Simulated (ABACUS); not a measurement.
SiO2, 9 atoms in the cell. The structure is trigonal, space group R32 (No. 155). The conventional cell has a = 7.951 Å, b = 7.951 Å, c = 7.850 Å, α = 90.00°, β = 90.00°, γ = 120.00°. Around Si (site symmetry 2) lie 4 O at 1.61 to 1.62 Å. O (site symmetry 2) has 2 Si at 1.61 Å as nearest neighbours. O (site symmetry 2) is surrounded by 2 Si at 1.62 Å. The cell comes from a database or a generator and needn't be the stable form of this composition.

* Program: ABACUS 3.10.1
* Task: relaxation of cell and atoms
* Functional: PBE
* Dispersion: D3(BJ)+ABC
* Potentials or basis: PseudoDojo NC SR 0.4.1 PBE standard
* Cutoff: 1361 eV
* Density cutoff: 5442 eV
* Basis: DZP LCAO (the cutoffs set its grid)
* k mesh: 4 × 4 × 4
* Occupations: fermi-dirac, width 0.05 eV
* Spin: no spin polarisation
* Radial cutoff of the potentials (pseudo_rcut): 7 bohr
* Orbital files: Si Si_confined-atom_7au_2s2p1d.orb, O O_confined-atom_6au_2s2p1d.orb
* Max steps of the relaxation: 60
* Force threshold: 0.01 eV/Å
* Optimiser: cg
* Stress threshold: 0.5 kbar
* SCF threshold on the density: 1e-07
* Max SCF steps: 100
* Eigensolver: genelpa
* Mixing: broyden
* Mixing share: 0.7
* Symmetry key: 1
* Bands: 29

Potentials or basis: PseudoDojo NC SR 0.4.1 PBE standard, DZP LCAO (the cutoffs set its grid).

Launch:

```console
$ OMP_NUM_THREADS=1 mpirun -np 4 abacus > log
```

Hardware: 4 MPI ranks on Intel(R) Xeon(R) 6975P-C (Granite Rapids), on a shared host.

Problem. Estimate the wall time of this run.

Solution. Run time: 3.5 min on 4 MPI ranks on Intel(R) Xeon(R) 6975P-C (Granite Rapids) (shared host), peak memory 0.52 GiB a rank. Counts: scf iterations 296, k points 13, bands 29, basis 117, ion steps 36, ranks 4.
